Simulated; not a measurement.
Runs of the program on Pt. It takes space group P6_3/mmc (No. 194, hexagonal). The conventional cell has a = 2.761 Å, b = 2.761 Å, c = 4.792 Å, α = 90.00°, β = 90.00°, γ = 120.00°. Pt (site symmetry -6m2) is surrounded by 12 Pt at 2.76 to 2.88 Å. This isn't the form of Pt at room conditions, which is fcc.

| task | level | potentials or basis | spin | k mesh | cutoff (eV) | basis error allowed | pressure (GPa) | V0 of scaled cells (Å³/atom) | B0 (GPa) |
| --- | --- | --- | --- | --- | --- | --- | --- | --- | --- |
| band structure | PBEsol | all-electron LAPW, scalar-relativistic | off | 8 × 8 × 4 | 273 | 0.001 eV/atom | -10.5 | - | - |
| band structure | r2SCAN | all-electron LAPW, scalar-relativistic | off | 11 × 11 × 6 | 273 | 0.001 eV/atom | -6.2 | - | - |
| band structure | PBEsol | all-electron PAW datasets made for the crystal | off | 11 × 11 × 6 | 260 | - | -10.7 | - | - |
| band structure | PBEsol | all-electron LAPW, non-relativistic | off | 11 × 11 × 6 | 273 | 0.001 eV/atom | 20.8 | - | - |
| band structure | LDA | all-electron LAPW, scalar-relativistic | off | 11 × 11 × 6 | 273 | 0.001 eV/atom | -15.6 | - | - |
| equation of state | PBEsol | all-electron LAPW, scalar-relativistic | off | 11 × 11 × 6 | - | 0.001 eV/atom | - | (b) | 281 |
| band structure | PBEsol | all-electron LAPW, scalar-relativistic | off | 11 × 11 × 6 | 273 | 0.001 eV/atom | -10.7 | - | - |
| band structure | PBEsol | all-electron LAPW, relativistic spinors | SOC, no magnetisation | 8 × 8 × 4 | 273 | 0.001 eV/atom | (c) | - | - |
| equation of state | r2SCAN | all-electron LAPW, scalar-relativistic | off | 11 × 11 × 6 | - | 0.001 eV/atom | - | 15.43 | (a) |
| band structure | PBEsol | all-electron LAPW, inner shells corrected to Dirac's equation | off | 11 × 11 × 6 | 273 | 0.001 eV/atom | -10.5 | - | - |

Alike in all rows: cell as given; smearing fermi-dirac 0.05 eV.

Q: Fill in the values left out.

A: (a) 266; (b) 15.16; (c) -10.2.

Caveats: the k mesh is thin for a metal, which can move the energy by tens of meV per atom (some runs); the cell was scaled at fixed shape and fractional positions, which overstates the stiffness of a crystal with free parameters, most of all of layers and chains (some runs); relativity is left out, which matters for the heavier elements (some runs).

Not every run made on this cell is shown here.

Wall times with 2 atoms in the input: PBEsol band structure (5 runs), 15 to 46 s each; LDA band structure, 49 s; r2SCAN band structure, 61 s; PBEsol band structure with spin-orbit coupling, 3.5 min; PBEsol equation of state, 4.9 min; r2SCAN equation of state, 6 min. They ran on one thread of various AMD EPYC, Arm Neoverse and Intel Xeon processors. The times give a sense of scale, and aren't a controlled comparison. The hosts were shared, so the times are rough. The program was a development build.
